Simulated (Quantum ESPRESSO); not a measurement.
Crystal: HgS.

```xyz
2
Lattice="0.0000 2.9259 2.9259 2.9259 0.0000 2.9259 2.9259 2.9259 0.0000" Properties=species:S:1:pos:R:3 pbc="T T T"
Hg    0.0000    0.0000    0.0000
S     4.3888    4.3888    4.3888
```

Measurements of this composition are mostly on another form, of space group No. 152.

Base run:

* Program: Quantum ESPRESSO 7.5
* Functional: PBE0
* Potentials or basis: SG15 PBE 1.2
* Cutoff: 898 eV
* Density cutoff: 3592 eV
* k mesh: 5 × 5 × 5
* Occupations: fermi-dirac, width 0.05 eV
* Spin: no spin polarisation

Its results: band gap on the k mesh 0.96 eV, direct.

Q: The run is repeated on the same cell with these changes: functional from PBE0 to PBE; q mesh for exact exchange from 5 × 5 × 5 to none. What comes out?

A: Band gap on the k mesh none (metal or under the smearing width).

Caveats: some runs use coarse meshes; spin-orbit coupling is left out, which moves the levels of the heavy elements (some runs).

Wall times with 2 atoms in the input: PBE single point, 9.4 s on 2 MPI ranks of Arm Neoverse V1; PBE0 single point, 14 min on 2 MPI ranks of Arm Neoverse V2. Each time covers all that its run computed. The hosts were shared, so the times are rough.
